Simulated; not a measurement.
KMgH3: the gap against volume

KMgH3, Pm-3m, a = 4.025 Å. The structure is a COD entry; whether it is the stable form wasn't checked. The program: PBE, PAW, 420 eV, Γ-centred 8×8×8 mesh on 5 atoms, Gaussian smearing 0.02 eV; no spin polarisation. Symmetry fixes shape and atoms, so the cell is only scaled; x = ln(V/V0) with V0 = 13.042 Å³/atom. The gap is read at the mesh points alone.

| x | gap y (eV) |
| --- | --- |
| -0.1278 | ? |
| -0.0943 | 2.783 |
| -0.0619 | 2.666 |
| -0.0305 | 2.555 |
| 0.0000 | 2.451 |
| 0.0296 | 2.353 |
| 0.0583 | 2.260 |
| 0.0953 | 2.145 |

Fit a straight line to the other rows, give the volume deformation potential of the gap and its pressure coefficient, and predict the missing gap. B0 = 34.7 GPa.

Means x = -0.0005000, y = 2.4590; Σ(Δx)² = 0.02701, ΣΔxΔy = -0.09096; the slope is their ratio. y = 2.4573 − 3.3676 x. The slope is the deformation potential a = dE_g/d ln V = -3.37 eV, and dE_g/dP = −a/B0 = 97.0 meV/GPa. At x = -0.1278 the fit asked for gives 2.888 eV. The run gave 2.910 eV, so the fit is 0.022 eV too low, 2.9 % of the span of the series, against an rms of 0.006 eV on the fitted rows. The row lies outside the fitted range. With a term in x² added, a fit to the same known rows predicts 2.908 eV, so most of the miss is curvature that the known rows already hold.

Semilocal functionals give gaps under the measured ones; changes of the gap mostly carry over better.

Wall times with 5 atoms in the input, where recorded: PBE cell relaxation, 1.2 s on 4 threads of Intel Xeon Platinum 8488C (Sapphire Rapids); PBE single point (7 runs), 3.3 to 4.3 s each on one thread (processor not recorded). The times give a sense of scale, and aren't a controlled comparison. Some hosts were shared, so the times are rough. The program was a development build.
